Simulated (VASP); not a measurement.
InHg: single point with PBEsol

InHg:

```
Hg In
1.0
     1.79600    1.03692    4.35733
    -1.79600    1.03692    4.35733
     0.00000   -2.07384    4.35733
Hg In
1 1
Direct
  0.00000 0.00000 0.00000
  0.50000 0.50000 0.50000
```

```
Program             : VASP 6.6.1
Task                : single point
Functional          : PBEsol
Potentials or basis : VASP PAW PBE potentials, release 54 (Hg, In_d)
Cutoff              : 520 eV
k mesh              : 9 × 9 × 9
Occupations         : gaussian, width 0.1 eV
Spin                : no spin polarisation
```

```yaml
Pressure: 0.5 GPa
Band_gap_on_the_k_mesh: none (metal or under the smearing width)
```

Stress tensor (GPa, compression positive):
```
0.16 0.00 0.00
0.00 0.16 0.00
0.00 0.00 1.25
```

Levels at points of the mesh, in eV from the Fermi level:
```
           k point  band 8  band 9  band 10  band 11  band 12  band 13  band 14  band 15  band 16
(0.00, 0.00, 0.00)   -7.14   -7.14    -6.93    -6.93    -0.95     0.63     6.44     6.44     9.59
```

Run time: 3.4 min on 1 thread of Intel(R) Xeon(R) Platinum 8375C CPU @ 2.90GHz (Ice Lake), on a shared host, peak memory 0.25 GiB.

Caveat: the PAW data sets were made with another functional, which shifts forces and pressure a little. The run has no spin-orbit coupling, so splittings on Hg are missing.
